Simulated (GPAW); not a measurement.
CrB4:

```
Cr B
1.0
    -1.43585    2.37410    2.74280
     1.43585   -2.37410    2.74280
     1.43585    2.37410   -2.74280
Cr B
1 4
Direct
  0.00000 0.00000 0.00000
  0.53740 0.34410 0.19330
  0.46260 0.65590 0.80670
  0.84920 0.65590 0.19330
  0.15080 0.34410 0.80670
```

Alike in all runs: program GPAW 26.7.0; functional PBEsol; potentials or basis PAW data sets generated in the run's folder for this functional; cutoff 800 eV; basis pw; k mesh 8 × 8 × 8; occupations fermi-dirac, width 0.05 eV; hubbard terms Cr d U = 5 eV.

The same cell was started in several ways:

```tsv
start	free energy over the lowest (meV/atom)	net moment (μB)	site or absolute moments (μB)	gap
collinear spin, ferromagnetic start of up to 3 μB	0.0	1.80	Cr +2.33; B -0.05	none (metal or under the smearing width)
collinear spin, ferromagnetic start of up to 4.5 μB	0.0	1.80	Cr +2.33; B -0.05	none (metal or under the smearing width)
no spin polarisation	130.1	-	-	none (metal or under the smearing width)
```

Allowing spin polarisation gains 130 meV/atom. A still lower state may exist.

Caveats: the cell is far from rest, so the order of the states can change on relaxing; the U is typed as a test and isn't derived for this compound; a cell with one magnetic atom can't hold antiferromagnetic order, which such compounds often take (some runs); U without spin polarisation on a metal has little footing (some runs).

Timing: 3 timed runs behind this (PBEsol+U single point; inputs of 5 atoms) needed 3.2 to 5.5 min of wall time each, on one thread of Arm Neoverse V1. The hosts were shared with other jobs, which can slow a run.
